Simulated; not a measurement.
The cell is Cs2O (started from an entry of an open crystallographic database); cell and atoms were relaxed with r2SCAN. Space group R-3m (No. 166), trigonal; a = 4.188 Å, c = 20.270 Å in the conventional setting, 34.20 Å³ an atom. Around Cs lie 3 O at 2.85 Å; around O lie 6 Cs at 2.85 Å.

The questions ask for values computed with a PAW code on this geometry. The values are computed, non-magnetic, and not measurements.

Given (8×8×8 mesh): LDA gives an indirect gap of 0.80 eV, from L to Γ; the least direct gap is 1.35 eV at Γ.

Q: Estimate the gap with PBE on 8×8×8.

A: PBE gives an indirect gap of 0.98 eV, from L to Γ; the least direct gap is 1.52 eV at Γ. The gap differs by +0.18 eV from LDA's.

Q: How does the gap change from LDA to PBE+SOC (8×8×8)?

A: With PBE+SOC the valence top lies at L and the conduction bottom at Γ, 0.97 eV higher; the smallest vertical gap, at Γ, is 1.51 eV. Spin-orbit coupling itself accounts for -0.01 eV. The gap differs by +0.17 eV from LDA's.

Q: Estimate the gap with r2SCAN on 8×8×8.

A: The r2SCAN gap is indirect, 1.32 eV (L to Γ), below the direct gap of 1.88 eV at Γ. The gap differs by +0.52 eV from LDA's.

Q: What does G0W0@PBE with 306 empty bands, a screening cutoff of 120 eV and a 4×4×4 mesh give?

A: 1.51 eV (the shift on the mesh added to PBE's least gap). G0W0 moves the gap on the mesh from 0.97 eV (PBE) to 1.50 eV (L to Γ). Renormalisation factors Z lie between 0.63 and 0.79. No extrapolation in bands, cutoff or mesh was made for G0W0.

Q: Roughly how does the cost of the PBE+SOC run (8×8×8) compare with r2SCAN's (8×8×8)?

A: About 2.6 times as much (40 core-seconds against 15 core-seconds, on 2 threads of Intel(R) Xeon(R) Platinum 8375C CPU @ 2.90GHz (Ice Lake), on a shared host).

Q: How do the levels compare, in gap and in cost?

A: Taking G0W0@PBE (306 empty bands, 120 eV, 4×4×4), 1.51 eV, as the yardstick (a computed one, not at the basis limit), r2SCAN comes nearest, -0.19 eV off; G0W0 itself took about 20 times r2SCAN's cost. The others: PBE -0.53, LDA -0.71 eV. The yardstick's own error is a tenth of an eV or more. For gaps to 0.1 eV, spin-orbit coupling (up to 0.02 eV here) can be left out. Among these functionals the gap stays indirect.

Only the levels marked +SOC include spin-orbit coupling.
